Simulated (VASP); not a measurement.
# Ho (Fm-3m) in VASP: notebook, part 2 of 2

VASP 6.6.1. Earlier steps stand in the parts before.

### 4 Phonons, r2SCAN+D3(BJ)+U, collinear spin, antiferromagnetic start

Input file POSCAR:

```
Ho
1.0
    0.0000000000      2.4942453452      2.4942453452
    2.4942453452      0.0000000000      2.4942453452
    4.9884906904      4.9884906904      0.0000000000
Ho
2
Direct
    0.0000000000      0.0000000000      0.0000000000
    0.0000000000      0.0000000000      0.5000000000
```

Input file INCAR.step1:

```
PREC     = Accurate       # precision mode
ENCUT    = 600            # plane-wave cutoff, eV
EDIFF    = 1E-8           # SCF threshold, eV
ISMEAR   = -1             # smearing method
SIGMA    = 0.1            # smearing width, eV
LREAL    = False          # projectors in reciprocal space
LASPH    = True           # aspherical terms in the spheres
NELM     = 100            # most SCF steps
ALGO     = Normal         # electronic algorithm
ISIF     = 3              # what is computed and relaxed
LWAVE    = False          # write WAVECAR
LCHARG   = False          # write CHGCAR
ISPIN    = 2              # spin polarisation
MAGMOM   = 4 -4           # initial moments
LORBIT   = 11             # projections on sites
LMAXMIX  = 6              # l up to which the mixer works
LDAU     = True           # DFT+U
LDAUTYPE = 2            
LDAUL    = 3              # shell
LDAUU    = 4              # U, eV
LDAUJ    = 0            
LDAUPRINT= 1            
METAGGA  = R2SCAN         # meta-GGA
LMIXTAU  = True         
IVDW     = 12             # dispersion correction
VDW_S6   = 1.0          
VDW_S8   = 0.78981345   
VDW_A1   = 0.49484001   
VDW_A2   = 5.73083694   
NELECT   = 17.9         
IBRION   = 2              # ionic algorithm
NSW      = 40             # ionic steps
EDIFFG   = -0.002         # ionic threshold
```

Input file INCAR.step2:

```
PREC     = Accurate       # precision mode
ENCUT    = 600            # plane-wave cutoff, eV
EDIFF    = 1E-8           # SCF threshold, eV
ISMEAR   = -1             # smearing method
SIGMA    = 0.1            # smearing width, eV
LREAL    = False          # projectors in reciprocal space
LASPH    = True           # aspherical terms in the spheres
NELM     = 100            # most SCF steps
ALGO     = Normal         # electronic algorithm
ISIF     = 2              # what is computed and relaxed
LWAVE    = False          # write WAVECAR
LCHARG   = False          # write CHGCAR
ISPIN    = 2              # spin polarisation
MAGMOM   = 4 -4           # initial moments
LORBIT   = 11             # projections on sites
LMAXMIX  = 6              # l up to which the mixer works
LDAU     = True           # DFT+U
LDAUTYPE = 2            
LDAUL    = 3              # shell
LDAUU    = 4              # U, eV
LDAUJ    = 0            
LDAUPRINT= 1            
METAGGA  = R2SCAN         # meta-GGA
LMIXTAU  = True         
IVDW     = 12             # dispersion correction
VDW_S6   = 1.0          
VDW_S8   = 0.78981345   
VDW_A1   = 0.49484001   
VDW_A2   = 5.73083694   
NELECT   = 17.9         
IBRION   = 6              # ionic algorithm
NFREE    = 2            
POTIM    = 0.015          # step
NSW      = 1              # ionic steps
```

Input file KPOINTS:

```
Automatic mesh
0
Gamma
  9 9 9
```

Potentials or basis: VASP PAW PBE potentials, release 64 (Ho_3), 4f in core.

Run with:

```bash
$ cat potpaw_PBE.64/Ho_3/POTCAR > POTCAR
$ cp INCAR.step1 INCAR
$ mpirun -np 1 vasp_std > vasp.out
$ cp CONTCAR POSCAR
$ cp INCAR.step2 INCAR
$ mpirun -np 1 vasp_std > vasp.out
```

OUTCAR:

```text
PREC = Accurate
   ENCUT = 600
   EDIFF = 1E-8
   ISMEAR = -1
   LREAL = False
   LASPH = True
   NELM = 100
   ISIF = 2
   ISPIN = 2
   LORBIT = 11
   METAGGA = R2SCAN
   IVDW = 12
   NELECT = 17.9
   IBRION = 6
   NFREE = 2
   POTIM = 0.015
   NSW = 1
 IVDW          = 12

 ion  position               nearest neighbor table
   1  0.000  0.000  0.000-   2 3.47   2 3.47   2 3.47   2 3.47   2 3.47   2 3.47
   2  0.000  0.000  0.500-   1 3.47   1 3.47   1 3.47   1 3.47   1 3.47   1 3.47

  LATTYP: Found a trigonal (rhomboedric) cell.
 ALAT       =     6.0196693279
 COS(alpha) =     0.8336067308

  Lattice vectors:

 A1 = (   4.9140310362,   2.4585277904,  -2.4585277904)
 A2 = (   2.4585277904,   2.4585277904,  -4.9140310362)
 A3 = (   2.4585277904,   4.9140310362,  -2.4585277904)

Analysis of symmetry for initial positions (statically):
=====================================================================
 Subroutine PRICEL returns following result:

  LATTYP: Found a trigonal (rhomboedric) cell.
 ALAT       =     3.4747449978
 COS(alpha) =     0.5006153967
[... 12 lines left out ...]
 Subroutine GETGRP returns: Found 12 space group operations
 (whereof 12 operations were pure point group operations)
 out of a pool of 12 trial point group operations.

The static configuration has the point symmetry D_3d.

Analysis of symmetry for dynamics (positions and initial velocities):
=====================================================================
 Subroutine PRICEL returns following result:

  LATTYP: Found a trigonal (rhomboedric) cell.
[... 362 lines left out ...]

  energy without entropy =      -65.93266760  energy(sigma->0) =      -65.97442594

 E-fermi :   3.2504     XC(G=0): -10.7688

 val. band max:        3.2468814950   @ k =  -0.1111  -0.4444  -0.5556
 cond. band min:       3.2655878532   @ k =  -0.2222  -0.4444  -0.7778
 fundamental gap:      0.0187063582
 Fermi energy:         3.2503877587

 spin component 1

 k-point     1 :       0.0000    0.0000    0.0000
  band No.  band energies     occupation
      1     -21.9411      1.00000
      2     -21.2793      1.00000
      3     -21.2792      1.00000
      4     -21.1838      1.00000
      5     -21.1826      1.00000
      6     -21.1825      1.00000
      7      -2.4043      1.00000
      8       0.8517      1.00000
      9       4.0654      0.00029
     10       5.2919      0.00000
     11       5.2920      0.00000
     12       5.5225      0.00000
[... 792 lines left out ...]
  FREE ENERGIE OF THE ION-ELECTRON SYSTEM (eV)
  ---------------------------------------------------
  free  energy   TOTEN  =       -66.3581006022 eV

  energy  without entropy=      -66.2745839313  energy(sigma->0) =      -66.31634227

 INTERNAL STRAIN TENSORS FROM DISPLACED ATOMS
 ============================================

 INTERNAL STRAIN TENSOR FOR ION    1 for displacements in x,y,z  (eV/Angst):
          X           Y           Z          XY          YZ          ZX
  --------------------------------------------------------------------------------
  x     0.00000     0.00000     0.00000     0.00000     0.00000     0.00000
  y     0.00000     0.00000     0.00000     0.00000     0.00000     0.00000
  z     0.00000     0.00000     0.00000     0.00000     0.00000     0.00000

 INTERNAL STRAIN TENSOR FOR ION    2 for displacements in x,y,z  (eV/Angst):
          X           Y           Z          XY          YZ          ZX
  --------------------------------------------------------------------------------
  x     0.00000     0.00000     0.00000     0.00000     0.00000     0.00000
  y     0.00000     0.00000     0.00000     0.00000     0.00000     0.00000
  z     0.00000     0.00000     0.00000     0.00000     0.00000     0.00000

 Eigenvectors and eigenvalues of the dynamical matrix
 ----------------------------------------------------

   1 f  =    3.300791 THz    20.739484 2PiTHz  110.102551 cm-1    13.650970 meV
             X         Y         Z           dx          dy          dz
      0.000000  0.000000  0.000000    -0.408248   -0.408248    0.408248
      2.457016  2.457016 -0.001512     0.408248    0.408248   -0.408248
[... 16 lines left out ...]
   5 f  =    0.000000 THz     0.000000 2PiTHz    0.000000 cm-1     0.000000 meV
             X         Y         Z           dx          dy          dz
      0.000000  0.000000  0.000000     0.579946    0.399489   -0.063805
      2.457016  2.457016 -0.001512     0.579946    0.399489   -0.063805

   6 f/i=    0.000000 THz     0.000000 2PiTHz    0.000001 cm-1     0.000000 meV
             X         Y         Z           dx          dy          dz
      0.000000  0.000000  0.000000     0.384674   -0.579076   -0.129214
      2.457016  2.457016 -0.001512     0.384674   -0.579076   -0.129214

 ELASTIC MODULI CONTR FROM IONIC RELAXATION (kBar)
 Direction    XX          YY          ZZ          XY          YZ          ZX
 --------------------------------------------------------------------------------
 XX           0.0000      0.0000      0.0000      0.0000      0.0000      0.0000
 YY           0.0000      0.0000      0.0000      0.0000      0.0000      0.0000
 ZZ           0.0000      0.0000      0.0000      0.0000      0.0000      0.0000
 XY           0.0000      0.0000      0.0000      0.0000      0.0000      0.0000
 YZ           0.0000      0.0000      0.0000      0.0000      0.0000      0.0000
 ZX           0.0000      0.0000      0.0000      0.0000      0.0000      0.0000
 --------------------------------------------------------------------------------

 total charge

# of ion       s       p       d       tot
------------------------------------------
    1        0.511   6.471   1.177   8.159
    2        0.511   6.471   1.177   8.159
--------------------------------------------------
tot          1.022  12.942   2.354  16.318

 magnetization (x)

# of ion       s       p       d       tot
------------------------------------------
    1        0.000  -0.000  -0.000  -0.000
    2       -0.000   0.000   0.000   0.000
--------------------------------------------------
tot          0.000   0.000   0.000   0.000
```

It took 46 min on 1 thread of Intel Xeon 6975P-C (Granite Rapids), shared host; peak memory 0.64 GiB.

The run converged, but some of its settings lie outside the range that counts as converged, so its numbers aren't taken as properties of the crystal.

What came out:

```
Relaxed volume                                        : 29.64 Å³/atom
Relaxed cell                                          : a = 3.473 Å, b = 3.473 Å, c = 6.949 Å, α = 60.02°, β = 60.02°, γ = 60.00°
Space group after relaxing (to 0.05 Å)                : Fm-3m (No. 225)
Net moment                                            : 0.00 μB per cell
Valence electrons inside the program's atomic spheres : Ho 8.16
Highest phonon frequency at Γ                         : 110 cm⁻¹
Dispersion energy per atom                            : -0.171 eV
```

Caveat: the cell is charged against a uniform background, so pressure and absolute levels hang on convention; the magnetic or orbital state may not be the lowest; U is put on an f shell that these potentials keep in the core, so it has next to no effect; the PAW data sets were made with another functional, which shifts forces and pressure a little; spin-orbit coupling is left out, which moves the levels of the heavy elements; the 4f electrons are frozen in the core as for a trivalent ion, so they carry no moment and show no levels.

### 5 For comparison

An earlier run on the cell as given: functional PBE; potentials or basis VASP PAW PBE potentials, release 64 (Ho); cutoff 520 eV; k mesh 9 × 9 × 9; occupations fermi-dirac, width 0.05 eV; collinear spin, ferromagnetic start; starting moments [4.0] μB.

- Pressure: 2.8 GPa
- Band gap on the k mesh: none (metal or under the smearing width)
- Net moment: 3.63 μB per cell
- Site moments: Ho +3.49 μB
- Valence electrons inside the program's atomic spheres: Ho 18.58

### 6 The runs side by side

| task | level | potentials or basis | U | fixed moment (μB) | k mesh | smearing | LDAUTYPE | hund's J | gap on the mesh (eV) | pressure (GPa) | moment (μB) |
| --- | --- | --- | --- | --- | --- | --- | --- | --- | --- | --- | --- |
| density of states | revPBE+U | VASP PAW PBE potentials, release 64 (Ho_3), 4f in core | Ho f U = 4 eV, J = 0.5 eV | - | 9 × 9 × 9 | fermi-dirac 0.05 eV | 2 | 0.5 | none | 1.3 | 0.00 |
| band structure | PBEsol+D3+U | VASP PAW PBE potentials, release 64 (Ho_3), 4f in core | Ho f U = 8 eV, J = 0.5 eV | 2 | 6 × 6 × 6 | gaussian 0.05 eV | 2 | 0.5 | - | - | 2.00 |
| single point | PBE | VASP PAW PBE potentials, release 64 (Ho) | - | - | 9 × 9 × 9 | fermi-dirac 0.05 eV | - | - | none | 2.8 | 3.63 |

Alike in all rows: spin collinear, ferromagnetic start; cell as given; cutoff (eV) 520.

Caveats: the magnetic or orbital state may not be the lowest; spin-orbit coupling is left out, which moves the levels of the heavy elements; U is put on an f shell that these potentials keep in the core, so it has next to no effect (some runs); the PAW data sets were made with another functional, which shifts forces and pressure a little (some runs); the 4f electrons are frozen in the core as for a trivalent ion, so they carry no moment and show no levels (some runs); the moment is held away from its start (some runs); the total moment is fixed, so each spin has its own Fermi level (some runs).

Absolute energies hang on the potentials; compare differences alone.
